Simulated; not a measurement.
**KMnF3: experiment and calculation**

**The experiment to reproduce.**

A printed reference work, data compilation reports, for a bulk crystal of KMnF3 at 298 K: lattice constant a 4.19 Å.

From a printed reference work, monograph, for a bulk crystal of KMnF3: high-frequency dielectric constant 2.1.

The results are compared with them further down.

All numbers below come from DFT r2SCAN, scalar-relativistic, plane waves, PAW.

Cutoff 500 eV; k points 6×6×6 on the computed 5-atom cell (Γ-centred); Gaussian smearing, width 0.02 eV; collinear spin from starting moments 0 4.65 0 0 0 μB.

Relaxed structure, symmetry kept:

Space group Pm-3m (No. 221). a = 4.187 Å, b = 4.187 Å, c = 4.187 Å, α = 90.00°, β = 90.00°, γ = 90.00°
```tsv
atom	site	symmetry	x	y	z
K	1b	m-3m	0.5000	0.5000	0.5000
Mn	1a	m-3m	0.0000	0.0000	0.0000
F	3d	4/mm.m	0.5000	0.0000	0.0000
```

```
Space group                                                                                                                                 : Pm-3m (No. 221)
Volume per atom                                                                                                                             : 14.69 Å³
Formation energy from the elements' standard states (uncorrected)                                                                           : -3.011 eV/atom
Generalised Kohn–Sham band gap                                                                                                              : 2.02 eV, indirect from R to Γ
Löwdin character of the top 1 eV of the valence band                                                                                        : Mn 3d 72 %, F 2p 26 %
Löwdin character of the lowest 1 eV of the conduction band                                                                                  : Mn 3d 73 %, K 4s 13 %
Electron masses at the edge by Cartesian direction of the standard setting (m_e; degenerate bands sorted by energy; no spin-orbit coupling) : x: 0.51; y: 0.51; z: 0.51
Hole masses at the edge by Cartesian direction of the standard setting (m_e; degenerate bands sorted by energy; no spin-orbit coupling)     : x: over 30, 0.58; y: over 30, 0.58; z: over 30, 0.58
Bulk modulus                                                                                                                                : 72 GPa
Its pressure derivative                                                                                                                     : 4.6
Electronic dielectric constant xx, yy, zz of the standard setting (independent particles)                                                   : 2.3, 2.3, 2.3
Bader charges (e)                                                                                                                           : K (1 in the cell) 0.90, Mn (1 in the cell) 1.63, F (3 in the cell) -0.84
Total moment                                                                                                                                : 5.00 μB per cell
Site moments (μB; atoms counted from 1 over the whole cell)                                                                                 : Mn (atom 2) 4.23, F (atom 3) 0.07, F (atom 4) 0.07, F (atom 5) 0.07
```

The state reached may not be the lowest one.

Only this magnetic start was tried.

Measured lattice constant a of KMnF3: 4.19 Å (298 K; a printed reference work, data compilation). This calculation gives 4.187 Å (-0.1 %). The measured value has few digits, which limits the comparison. The calculation is for 0 K without zero-point motion. A measured high-frequency dielectric constant of KMnF3 is 2.1 (a printed reference work, monograph); the calculated 2.27 misses it by +8.2 %. Local fields are left out. The calculated magnetic order may not be the real one, and cell, gap and energy hang on it, so these differences aren't the functional's alone.

Symmetry holds off the tilts and polar distortions that many cubic perovskites undergo.

Run times: 15 of the runs behind this took 4.8 s to 5.1 min of wall time each (median 11 s), on 1 to 8 threads of Arm Neoverse V2 or Intel Xeon 6975P-C (Granite Rapids), where recorded. Among them: r2SCAN single point (7 runs), 4.8 to 12 s each on 2 threads; r2SCAN cell relaxation, 21 s on 2 threads. This isn't a like-for-like benchmark. Some hosts were shared, so the times are rough. The program was a development build.
